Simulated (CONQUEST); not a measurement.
BaO:

```
Ba O
1.0
     3.88909    0.00000    0.00000
     0.00000    3.88909    0.00000
     0.00000    0.00000    5.50000
Ba O
2 2
Direct
  0.00507 0.98866 0.99908
  0.50507 0.48866 0.49908
  0.00796 0.99855 0.50477
  0.50796 0.49855 0.00477
```

The cell isn't the ideal one: atoms moved at random, drawn with an rms of 0.05 Å.

Base run:

- Program: CONQUEST 1.3
- Functional: PBE
- Potentials or basis: PseudoDojo NC PBE, DZP, multi-site functions of range 5 bohr, grid cutoff 150 Ha
- k mesh: 7 × 7 × 5
- Occupations: fermi-dirac, width 0.05 eV
- Spin: no spin polarisation

Its results: band gap on the k mesh 3.87 eV; pressure -3.9 GPa; largest force 0.148 eV/Å.

Q: The run is repeated on the same cell with these changes: potentials or basis from PseudoDojo NC PBE, DZP, multi-site functions of range 5 bohr, grid cutoff 150 Ha to PseudoDojo NC PBE, DZP, multi-site functions of range 10 bohr, grid cutoff 150 Ha. What comes out?

A: Band gap on the k mesh 3.64 eV; pressure 5.3 GPa; largest force 0.102 eV/Å.

Caveats: multi-site functions contract the basis, which raises the energy a little and makes forces and stress less exact; spin-orbit coupling is left out, which moves the levels of the heavy elements; the basis of atomic orbitals isn't converged, which shifts pressures, moduli and gaps; the box holds several primitive cells, so bands are folded and the points are those of the box's own zone (some runs); an odd mesh through Γ misses points on the zone boundary, where band edges often lie (some runs).

Of two timed runs behind this (PBE single point), the shorter needed 66 s of wall time and the longer 92 s, on one thread of AMD EPYC 9R45 (Zen 5). Launch command: `OMP_NUM_THREADS=1 Conquest`. The hosts were shared, so the times are rough.
